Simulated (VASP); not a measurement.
Crystal: MgO2.

```
CELL_PARAMETERS angstrom
4.82861 0.00000 0.00000
0.00000 4.82861 0.00000
0.00000 0.00000 4.82861
ATOMIC_POSITIONS crystal
Mg 0.00000 0.00000 0.00000
Mg 0.50000 0.00000 0.50000
Mg 0.50000 0.50000 0.00000
Mg 0.00000 0.50000 0.50000
O 0.58942 0.91058 0.08942
O 0.91058 0.08942 0.58942
O 0.08942 0.58942 0.91058
O 0.41058 0.41058 0.41058
O 0.58942 0.58942 0.58942
O 0.91058 0.41058 0.08942
O 0.08942 0.91058 0.41058
O 0.41058 0.08942 0.91058
```

The cell is a database's computed one.

* Program: VASP 6.6.1
* Task: relaxation of cell and atoms
* Functional: RPBE
* Dispersion: D4
* Potentials or basis: VASP PAW PBE potentials, release 64 (Mg, O)
* Cutoff: 600 eV
* k mesh: 6 × 6 × 6
* Occupations: fermi-dirac, width 0.05 eV
* Spin: no spin polarisation

At the start: pressure 3.8 GPa; volume 9.38 Å³/atom.

Where does the relaxation end?

Over 5 steps the energy falls by 2.9 meV/atom and the volume is 9.62 Å³/atom (+2.5 %); space group Pa-3 (No. 205, to 0.05 Å).

Step by step:
```tsv
step	energy change (eV)	largest force (eV/Å)	pressure (GPa)	volume (Å³)
1	0.0000	0.2667	3.78	112.58
2	-0.0097	0.4773	-1.63	116.23
3	-0.0299	0.1619	0.74	114.54
4	-0.0347	0.0307	-0.23	115.60
5	-0.0349	0.0064	0.00	115.41
```

Final structure:
```
Mg O
1.0
     4.86865    0.00000    0.00000
     0.00000    4.86865    0.00000
     0.00000    0.00000    4.86865
Mg O
4 8
Cartesian
  0.0000 4.8687 0.0000
  2.4343 0.0000 2.4343
  2.4343 2.4343 0.0000
  0.0000 2.4343 2.4343
  2.8711 4.4319 0.4368
  4.4319 0.4368 2.8711
  0.4368 2.8711 4.4319
  1.9976 1.9976 1.9976
  2.8711 2.8711 2.8711
  4.4319 1.9976 0.4368
  0.4368 4.4319 1.9976
  1.9976 0.4368 4.4319
```

Caveat: the PAW data sets were made with another functional, which shifts forces and pressure a little.

The RPBE+D4 cell relaxation behind this (12 atoms in its input) took 5.8 min of wall time on one MPI rank of Intel Xeon Platinum 8375C (Ice Lake). The command was `mpirun -np 1 vasp_std > vasp.out`. The host was shared, so the time is rough.
